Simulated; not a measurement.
Spin-resolved density of states of Gd (P63/mmc)

The geometry is a structure as deposited in COD, held fixed and not relaxed.

Settings: r²SCAN, 9×9×5 k mesh, Fermi–Dirac smearing of 0.05 eV. LAPW is all-electron LAPW. Site moments are integrated in spheres about the atoms. DFT+U (Dudarev's form): U = 4.0 eV on Gd f.

The input and its command:

```yaml
crystal:
  lattice:
    - [3.636, 0.0, 0.0]
    - [-1.818, 3.1488683682, 0.0]
    - [0.0, 0.0, 5.7826]
  atoms:
    - { symbol: Gd, position: [0.3333333333, 0.6666666667, 0.25], spin: 7.0 }
    - { symbol: Gd, position: [0.6666666667, 0.3333333333, 0.75], spin: 7.0 }
magnetization:
  spin_polarized: true
kpoints:
  mp_grid: { grid: [9, 9, 5] }
scf:
  occupations: { method: fermi_dirac, width: 0.05 }
hamiltonian:
  xc: r2scan
  pseudopotentials: { kind: all_electron, lapw: { basis_error: 0.001 } }
  hubbard: { sites: [{ species: Gd, l: f, u_eff: 4 }] }
output:
  forces: true
  stress: true
  eigenvalues: true
  hubbard: { sites: [{ species: Gd, l: f }] }
  populations: true
  dos: { projected: true, de: 0.1, e_range: [-10, 8] }
```

Command: `dft run input.yaml --threads 1 --pin off --max-ram 3072MiB --backend cpu --events-out ev --progress --plain --runs-dir out`

Density of states, smoothed by a Gaussian of 0.15 eV:

```csv
E − E_F (eV),majority (states/eV/cell),minority (states/eV/cell)
-7.00,0.00,0.00
-6.60,0.00,0.00
-6.20,0.00,0.00
-5.80,0.00,0.00
-5.40,0.05,0.00
-5.00,0.10,0.00
-4.60,0.15,0.00
-4.20,0.20,0.00
-3.80,0.24,0.05
-3.40,0.37,0.10
-3.00,0.68,0.16
-2.60,0.80,0.21
-2.20,1.02,0.26
-1.80,1.17,0.42
-1.40,1.22,0.89
-1.00,1.52,1.32
-0.60,1.55,1.25
-0.20,0.71,0.49
0.20,1.06,0.62
0.60,2.00,1.08
1.00,1.80,1.93
1.40,1.53,1.13
1.80,1.39,2.20
2.20,0.66,2.27
2.60,0.80,2.65
3.00,0.84,5.58
```

Task: What spin moment does the cell carry?

Result: 15.90 μB. Site moments (μB): Gd1 7.76, Gd2 7.76.

Löwdin populations of d and f shells (filled inner shells left out):

```json
{"shell": "Gd1 5d", "up": "1.54", "down": "0.71"}
{"shell": "Gd1 4f", "up": "7.00", "down": "0.01"}
{"shell": "Gd2 5d", "up": "1.54", "down": "0.71"}
{"shell": "Gd2 4f", "up": "7.00", "down": "0.01"}
```

Further occupied bands lie below the window, the nearest with its top at -7.8 eV.

Spin–orbit coupling is left out although heavy atoms are present. In at least one run the program's final test of stability wasn't made or came to no verdict. With open f shells a run can end in a state that isn't the lowest. None of this fixes the real material's magnetic order: only patterns that fit the cell were computed, at zero temperature, with a functional that can overstate moments.

Timing: the run behind this (2 atoms in its input) took 73 s (wall time) on one thread of Arm Neoverse V1, with a peak memory of 0.67 GiB. The host was shared, so the time is rough. The program was a development build.
